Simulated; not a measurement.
# In₂Au: computed properties

These are results of DFT PBE, scalar-relativistic, plane waves, PAW, not measurements.

Plane waves to 420 eV, a k mesh through Γ of 12×12×12 on the computed 3-atom cell and Gaussian smearing (0.10 eV); no spin polarisation.

The structure is relaxed at this level of theory with its symmetry kept. Whether it is the stable form of this composition wasn't checked.

The structure is cubic, space group Fm-3m (No. 225). The conventional cell has a = 6.695 Å, b = 6.695 Å, c = 6.695 Å, α = 90.00°, β = 90.00°, γ = 90.00°. In (site symmetry -43m) has 4 Au at 2.90 Å as nearest neighbours. Au (site symmetry m-3m) is surrounded by 8 In at 2.90 Å.

```
Volume per atom                                                   : 25.00 Å³
Formation energy from the elements' standard states (uncorrected) : -0.244 eV/atom
Kohn–Sham band gap                                                : none (metal)
Density of states at the Fermi level                              : 1.03 states/eV per cell
Löwdin character within 0.5 eV of the Fermi level                 : In 5p 63 %, In 5s 21 %, Au 5d 7 %, unprojected 5 %
Bulk modulus                                                      : 53 GPa
Its pressure derivative                                           : 5.1
Bader charges (e)                                                 : In (2 in the cell) 0.50, Au (1 in the cell) -1.00
```

Spin-orbit coupling is left out, which matters for the bands of heavy elements.

Timing: 11 of the runs behind this took 3.2 to 31 s of wall time each (median 3.9 s), on 1 to 2 threads of Arm Neoverse V2 (where recorded). Of these: PBE single point (8 runs), 3.2 to 24 s each on one thread; PBE cell relaxation, 9 s on 2 threads. This isn't a like-for-like benchmark. Some hosts were shared with other jobs. The program was a development build.
